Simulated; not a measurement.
# RbFe2As2 (I4/mmm) in the unnamed code: a series of runs

One crystal, RbFe2As2, is run at these levels: PBEsol; tasks: relaxation of cell and atoms.

All numbers are computed with the unnamed code; they aren't measurements. Logs are shortened: lines on timing, memory, paths and dates and some standing lists are left out, and cuts for length are marked.

### Step 1. The crystal as given

Symmetry: I4/mmm, No. 139, tetragonal system. Conventional cell: a = 3.638 Å, b = 3.638 Å, c = 15.423 Å, α = 90.00°, β = 90.00°, γ = 90.00°. Rb (site symmetry 4/mmm) has 8 As at 3.46 Å and 4 Rb at 3.64 Å as nearest neighbours. As (site symmetry 4mm) is surrounded by 4 Fe at 2.38 Å. Around Fe (site symmetry -4m2) lie 4 As at 2.38 Å and 4 Fe at 2.57 Å.

The cell is a database's computed one.

### Step 2. Relaxation of cell and atoms, PBEsol, collinear spin, ferromagnetic start

The input, input.yaml:

```yaml
crystal:
  lattice:
    - [-1.81905672, 1.81905672, 7.71132188]
    - [1.81905672, -1.81905672, 7.71132188]
    - [1.81905672, 1.81905672, -7.71132188]
  atoms:
    - { symbol: Rb, position: [0.0, 0.0, 0.0] }
    - { symbol: As, position: [0.65047479, 0.65047479, 0.0] }
    - { symbol: As, position: [0.34952521, 0.34952521, 0.0] }
    - { symbol: Fe, position: [0.25, 0.75, 0.5], spin: 3.0 }
    - { symbol: Fe, position: [0.75, 0.25, 0.5], spin: 3.0 }
hamiltonian:
  xc: pbesol
  pseudopotentials: { kind: paw }
magnetization:
  spin_polarized: true
kpoints:
  mp_grid: { grid: [10, 10, 10] }
scf:
  occupations: { method: fermi_dirac, width: 0.05 }
output:
  forces: true
  stress: true
  eigenvalues: true
relax:
  f_tol: 0.01
  max_steps: 40
  cell: { stress_tol: 0.05 }
```

Potentials or basis: unnamed-code PAW.

Launch:

```console
> dft run input.yaml --threads 2 --pin off --max-ram 5632MiB --backend cpu --events-out ev --progress --plain --runs-dir out
```

The program printed:

```text
Warning: RAYON_NUM_THREADS=2 ignored (pool sized by the plan → 2); use --threads N
basis.fft_grid_basis auto: the FFT boxes are laid along the combinations [[1, 0, 1], [0, 1, 1], [0, 0, 1]] of the cell's own vectors, 3.638, 3.638 and 8.129 Å long. The dense box has 25×25×60 points. Along the cell's own vectors, as sized, it would have 60×60×60, 5.76 times as many. Of the 16 symmetry operations that the crystal satisfies within crystal.symmetry.tolerance (time reversal apart; of a slab, those that keep its plane) the dense box along the cell's own vectors carries 16, and the one as laid loses 12 of those. basis.fft_grid_basis: typed keeps the cell's own vectors: state it where this run's energies or levels are differenced outside the engine with another run's, or held beside a run that keeps those vectors.
Engine: dft, aarch64-unknown-linux-gnu
Pseudopotentials: kind: paw
Pseudopotential: Rb, paw, valence charge 9, recommended cutoff 420 eV (normal), Rb.paw
Pseudopotential: As, paw, valence charge 15, recommended cutoff 420 eV (normal), As.paw
Pseudopotential: Fe, paw, valence charge 16, recommended cutoff 420 eV (normal), Fe.paw
Functional definition: PBEsol
  exchange = pbesol_x
  correlation = pbesol_c
Crystal: 5 atoms, lattice volume = 102.066 Å³
Basis set: ecut = 420 eV, 1973 PW (Γ), FFT grids on a1+a3, a2+a3, a3, exchange–correlation on 50×50×120 points (8 copies of the dense FFT grid, shifted against one another)
Bands: 47, of which v1, the nominal top of the filled ones, is band 36 counted from 1 (35 counted from 0)
Symmetry: 16 space group operations
Space group: I4/mmm (ITA 139), of the structure as read, at distance tolerance 4.7e-5 Å
Magnetic group: BNS 139.531 (UNI 1191), of the structure as read, at distance tolerance 4.7e-5 Å
k-points: 102 of 1000
Non-local potential: Rb, projectors of the file, l = 0: 3, l = 1: 2, l = 2: 2
Non-local potential: As, projectors of the file, l = 0: 2, l = 1: 2, l = 2: 3, l = 3: 1
Non-local potential: Fe, projectors of the file, l = 0: 3, l = 1: 2, l = 2: 3, l = 3: 1
PAW form: soft (Blöchl's): semilocal exchange-correlation on the pseudo side does not see the compensation charge
PAW frozen core: Rb, regenerated for the run's functional, and the local potential with it (the file was generated under x = pbe(κ = 0.804, μ = 0.2195149727645171), c = pbe(β = 0.06672455060314922))
PAW frozen core: As, regenerated for the run's functional, and the local potential with it (the file was generated under x = pbe(κ = 0.804, μ = 0.2195149727645171), c = pbe(β = 0.06672455060314922))
PAW frozen core: Fe, regenerated for the run's functional, and the local potential with it (the file was generated under x = pbe(κ = 0.804, μ = 0.2195149727645171), c = pbe(β = 0.06672455060314922))
PAW one-centre angular grid: Rb, 110 points (default); XC on 64 Gauss nodes
[... 165 lines left out ...]
Entropy (-TS):   -0.035960 eV (-7.192 meV/atom)
Fermi energy:    11.001638 eV
--- Per-component energies (eV) ---
  E_band       = -1121.950807
  E_kinetic    = 1113.463025
  E_local      = -13470.359344  (includes V_loc(G=0)·N_el)
  E_nonlocal   = -724.280588
  E_hartree    = 6366.777932
  E_xc         = -524.531320
  E_vxc        = -602.583136  (∫ρ·V_xc dr)
  E_paw        = -8825.243170  (= ΣΔE_a)
  E_vpaw       = -171.748455  (= ΣTr[D̂ρ^β])
  E_aug_tail   = 0.001653  (compensation charges beyond the density's cutoff)
  E_ewald      = -5680.469819
  E_core_change = 2.414931  (= ΣΔE_core)
  E_smearing   = -0.035960  (= −TS)
  E_closure    = 0.000000  (closes the sum)
  Σ components = -21742.262659   (vs F -21742.262659, Δ=0.00e0)
--- Forces (eV/Å), atoms counted from 1 ---
  atom   1  Rb    -0.00000000     0.00000000     0.00000000
  atom   2  As    -0.00000000    -0.00000000     0.00300455
  atom   3  As     0.00000000     0.00000000    -0.00300455
  atom   4  Fe     0.00000000     0.00000000    -0.00000000
  atom   5  Fe    -0.00000000     0.00000000     0.00000000
  max |Σ_I F_I| component: 5.04e-18 eV/Å
--- Stress (GPa, compression-positive) ---
       -0.008112       0.000000      -0.000000
        0.000000      -0.008112       0.000000
       -0.000000      -0.000000      -0.018598
  P = ⅓ Tr σ = -0.0116 GPa (-0.116 kbar)
--- Band table (eV; the first three rows and the last of 204) ---
  k-point 0 ↑: bands = ["-75.8998", "-75.8646", "-42.2644", "-42.2644", "-42.1131", "-42.1131", "-41.9529", "-41.9165", "-24.2057", "-24.2022", "-24.1870", "-24.1859", "-24.1835", "-24.1835", "-24.1830", "-24.1830", "-24.1605", "-24.1604", "-16.4139", "-1.3637", "-1.1482", "-0.2227", "-0.2227", "0.6864", "5.9748", "6.7200", "7.4753", "7.4753", "8.0666", "8.9805", "8.9805", "9.9254", "10.1172", "10.5921", "11.1267", "11.1267", "11.5770", "12.5171", "14.2026", "14.2026", "14.2367", "14.3401", "15.3449", "16.5717", "17.2933", "17.9540", "17.9540"]
  k-point 1 ↑: bands = ["-75.8981", "-75.8662", "-42.2664", "-42.2486", "-42.1296", "-42.1116", "-41.9511", "-41.9181", "-24.2051", "-24.2020", "-24.1871", "-24.1861", "-24.1839", "-24.1835", "-24.1833", "-24.1830", "-24.1602", "-24.1601", "-16.3999", "-1.2691", "-1.0575", "-0.2979", "-0.2559", "0.6468", "6.1981", "6.8223", "7.2508", "7.5482", "8.1857", "8.5739", "8.8975", "9.9961", "10.0812", "10.4772", "10.6816", "10.7175", "11.8310", "12.6443", "13.2214", "13.2591", "15.0586", "15.2202", "16.0916", "17.0565", "17.5143", "18.0512", "18.4981"]
  k-point 2 ↑: bands = ["-75.8936", "-75.8706", "-42.2716", "-42.2073", "-42.1728", "-42.1079", "-41.9463", "-41.9225", "-24.2035", "-24.2012", "-24.1873", "-24.1866", "-24.1848", "-24.1843", "-24.1834", "-24.1831", "-24.1596", "-24.1595", "-16.3637", "-1.0870", "-0.8185", "-0.4883", "-0.2205", "0.5548", "6.5447", "6.9853", "7.1267", "7.6433", "7.7435", "8.4537", "8.6802", "9.9373", "9.9647", "10.0059", "10.2087", "10.2807", "11.9734", "12.2740", "12.5820", "12.6962", "15.7109", "16.2557", "16.6781", "16.7881", "17.4898", "17.5286", "18.5360"]
  k-point 101 ↓: bands = ["-74.9450", "-74.9087", "-41.3012", "-41.3012", "-41.1430", "-41.1430", "-41.0873", "-41.0494", "-24.2186", "-24.2149", "-24.2017", "-24.2006", "-24.1975", "-24.1975", "-24.1969", "-24.1969", "-24.1758", "-24.1756", "-16.4208", "-1.7997", "-0.2307", "-0.2307", "-0.1088", "-0.0842", "6.6346", "6.6889", "7.9197", "7.9197", "8.5760", "9.3089", "9.3089", "10.5803", "10.6921", "11.0374", "11.6942", "11.8382", "11.8382", "12.2518", "14.2786", "14.2786", "14.4733", "15.7462", "16.3438", "16.5558", "17.0914", "18.6326", "19.1513"]
--- Relaxed structure (6 steps of the walk, 6 accepted, 2 SCFs on fresh bases) ---
  F+E_penalty+E_count = -21742.26265903 eV   max|allowed force component| = 3.005e-3 eV/Å   (the final SCF, on the basis selected at the relaxed cell)
  cell:  # Å, volume = 98.6569 Å³
    - [-1.8424542430120463, 1.8424542430120463, 7.265642931260295]
    - [1.8424542430120463, -1.8424542430120463, 7.265642931260295]
    - [1.8424542430120463, 1.8424542430120463, -7.265642931260295]
  atoms:
    - { symbol: Rb, position: [-6.748739721821098e-20, -6.748739721821109e-20, 9.113125143803227e-35] }
    - { symbol: As, position: [0.654229766929179, 0.654229766929179, 1.1728732981052305e-33] }
    - { symbol: As, position: [0.345770233070821, 0.345770233070821, 1.6719423646415563e-33] }
    - { symbol: Fe, position: [0.24999999999999997, 0.75, 0.49999999999999994] }
    - { symbol: Fe, position: [0.75, 0.24999999999999997, 0.49999999999999994] }
```

Run time: 4.2 min. Hardware: 2 threads of Arm Neoverse V2, shared host; peak memory 0.9 GiB.

What came out:

* Free energy: -21742.2627 eV
* Relaxed volume: 19.73 Å³/atom
* Relaxed cell: a = 7.719 Å, b = 7.719 Å, c = 7.719 Å, α = 152.38°, β = 152.38°, γ = 39.46°
* Space group after relaxing (to 0.05 Å): I4/mmm (No. 139)
* Energy gained by relaxing: 29.5 meV/atom
* Ionic steps: 8
* Pressure after relaxing: 0.0 GPa
* Largest force after relaxing: 0.003 eV/Å
* Band gap on the k mesh: none (metal or under the smearing width)
* Net moment: 1.46 μB per cell
* Absolute moment: 2.01 μB per cell
* Site moments: Rb -0.01; As -0.05; Fe +0.83 μB

Forces on the atoms (eV/Å):
```
Rb   0.000  0.000  0.000
As   0.000  0.000  0.003
As   0.000  0.000 -0.003
Fe   0.000  0.000  0.000
Fe   0.000  0.000  0.000
```

The path:
| step | energy change (eV) | largest force (eV/Å) | volume (Å³) |
| --- | --- | --- | --- |
| 1 | 0.0000 | 0.9292 | 102.07 |
| 2 | -0.0930 | 0.5888 | 99.68 |
| 3 | -0.1374 | 0.2851 | 97.42 |
| 4 | -0.1471 | 0.0305 | 98.55 |
| 5 | -0.1477 | 0.0065 | 98.60 |
| 6 | -0.1473 | 0.0066 | 98.60 |
| 7 | -0.1474 | 0.0030 | 98.66 |
| 8 | -0.1474 | 0.0030 | 98.66 |

Final structure:
```
Rb As Fe
1.0
    -1.84245    1.84245    7.26564
     1.84245   -1.84245    7.26564
     1.84245    1.84245   -7.26564
Rb As Fe
1 2 2
Cartesian
  0.0000 0.0000 0.0000
  0.0000 0.0000 9.5068
  0.0000 0.0000 5.0245
  1.8425 0.0000 3.6328
  0.0000 1.8425 3.6328
```

Caveat: the plane-wave basis is chosen anew once the cell has moved, so the energies of steps on either side of that aren't comparable; only a ferromagnetic start was run, and an antiferromagnetic order may lie lower in energy; the PAW data sets come from PBE, with cores solved anew for the run's functional, which leaves a small shift of forces and pressure.

### Step 3. Relaxation of cell and atoms, PBEsol, collinear spin, ferromagnetic start

Edit input.yaml of step 2 so:

```diff
@@ -13,3 +13,3 @@
   xc: pbesol
-  pseudopotentials: { kind: paw }
+  pseudopotentials: { kind: paw, source: jth, xc_functional: pbe }
 magnetization:
```

Potentials or basis: JTH PAW.

Launch:

```console
> dft run input.yaml --threads 2 --pin off --max-ram 5632MiB --backend cpu --events-out ev --progress --plain --runs-dir out
```

The program printed:

```text
Warning: the checks of this Rb dataset prove no rule for summing its radial tables, as where they were carried onto another mesh than they were made on, and Gregory's rule is taken, under which a leading mesh point left out moves its sums only by what lay on the interval it spanned. That does not make them correct, and they differ from Quantum ESPRESSO's on this file; a re-export a fraction of a mesh step off can move them. hamiltonian.pseudopotentials.radial_quadrature: simpson_from_first_knot sums it by `pw.x`'s rule; on a PAW file no value gives `pw.x`'s numbers. What more to know: hamiltonian.pseudopotentials.radial_quadrature, in the input reference
Warning: the checks of this As dataset prove no rule for summing its radial tables, as where they were carried onto another mesh than they were made on, and Gregory's rule is taken, under which a leading mesh point left out moves its sums only by what lay on the interval it spanned. That does not make them correct, and they differ from Quantum ESPRESSO's on this file; a re-export a fraction of a mesh step off can move them. hamiltonian.pseudopotentials.radial_quadrature: simpson_from_first_knot sums it by `pw.x`'s rule; on a PAW file no value gives `pw.x`'s numbers. What more to know: hamiltonian.pseudopotentials.radial_quadrature, in the input reference
Warning: the checks of this Fe dataset prove no rule for summing its radial tables, as where they were carried onto another mesh than they were made on, and Gregory's rule is taken, under which a leading mesh point left out moves its sums only by what lay on the interval it spanned. That does not make them correct, and they differ from Quantum ESPRESSO's on this file; a re-export a fraction of a mesh step off can move them. hamiltonian.pseudopotentials.radial_quadrature: simpson_from_first_knot sums it by `pw.x`'s rule; on a PAW file no value gives `pw.x`'s numbers. What more to know: hamiltonian.pseudopotentials.radial_quadrature, in the input reference
Warning: RAYON_NUM_THREADS=2 ignored (pool sized by the plan → 2); use --threads N
[... 207 lines left out ...]
  atoms:
    - { symbol: Rb, position: [4.274201823820035e-19, 4.274201823820062e-19, 2.7968456093707674e-33] }
    - { symbol: As, position: [0.6546138561640585, 0.6546138561640585, -1.8815662925623358e-33] }
    - { symbol: As, position: [0.3453861438359415, 0.3453861438359415, -1.267503110867388e-33] }
    - { symbol: Fe, position: [0.24999999999999997, 0.7500000000000001, 0.5000000000000001] }
    - { symbol: Fe, position: [0.7500000000000001, 0.24999999999999997, 0.5000000000000001] }
```

Run time: 17 min. Hardware: 2 threads of Arm Neoverse V2, shared host; peak memory 3.2 GiB.

Results:

| Item | Value |
| --- | --- |
| Free energy | -21734.4949 eV |
| Relaxed volume | 19.79 Å³/atom |
| Relaxed cell | a = 7.746 Å, b = 7.746 Å, c = 7.746 Å, α = 152.50°, β = 152.50°, γ = 39.29° |
| Space group after relaxing (to 0.05 Å) | I4/mmm (No. 139) |
| Energy gained by relaxing | 29.3 meV/atom |
| Ionic steps | 7 |
| Pressure after relaxing | 0.0 GPa |
| Largest force after relaxing | 0.003 eV/Å |
| Band gap on the k mesh | none (metal or under the smearing width) |
| Net moment | 1.47 μB per cell |
| Absolute moment | 2.02 μB per cell |
| Site moments | Rb -0.01; As -0.06; Fe +0.84 μB |

Forces on the atoms (eV/Å):
```
Rb   0.000  0.000  0.000
As   0.000  0.000  0.003
As   0.000  0.000 -0.003
Fe   0.000  0.000  0.000
Fe   0.000  0.000  0.000
```

Step by step:
```
step  energy change (eV)  largest force (eV/Å)  volume (Å³)
   1              0.0000                0.9532       102.07
   2             -0.0921                0.6017        99.91
   3             -0.1352                0.3100        97.82
   4             -0.1460                0.0336        98.88
   5             -0.1467                0.0066        98.93
   6             -0.1468                0.0034        98.94
   7             -0.1466                0.0034        98.94
```

Final structure:
```
CELL_PARAMETERS angstrom
-1.84136 1.84136 7.29543
1.84136 -1.84136 7.29543
1.84136 1.84136 -7.29543
ATOMIC_POSITIONS crystal
Rb 0.00000 0.00000 0.00000
As 0.65461 0.65461 0.00000
As 0.34539 0.34539 0.00000
Fe 0.25000 0.75000 0.50000
Fe 0.75000 0.25000 0.50000
```

Levels at points of the mesh, in eV from the Fermi level:
Spin up:
| k point | band 33 | band 34 | band 35 | band 36 | band 37 | band 38 | band 39 | band 40 |
| --- | --- | --- | --- | --- | --- | --- | --- | --- |
| (0.00, 0.00, 0.00) | -0.88 | -0.42 | 0.11 | 0.11 | 0.57 | 1.48 | 3.20 | 3.20 |
| (0.00, 0.00, -0.50) | -2.01 | -1.75 | -1.01 | -0.86 | -0.69 | -0.69 | 0.95 | 1.07 |
| (0.00, -0.50, 0.00) | -1.42 | -1.42 | -1.08 | -1.08 | 0.97 | 1.17 | 2.33 | 2.57 |
| (-0.50, -0.50, -0.50) | -0.46 | -0.42 | -0.33 | 0.18 | 0.18 | 0.57 | 2.96 | 2.96 |
Spin down:
```tsv
k point	band 33	band 34	band 35	band 36	band 37	band 38
(0.00, 0.00, 0.00)	-0.38	0.69	0.77	0.77	1.25	1.61
(0.00, 0.00, -0.50)	-1.55	-1.48	-0.14	-0.03	0.28	0.28
(0.00, -0.50, 0.00)	-0.59	-0.57	-0.45	-0.45	1.38	1.65
(-0.50, -0.50, -0.50)	-0.32	0.03	0.69	0.83	0.83	1.25
```

Caveat: the plane-wave basis is chosen anew once the cell has moved, so the energies of steps on either side of that aren't comparable; only a ferromagnetic start was run, and an antiferromagnetic order may lie lower in energy.
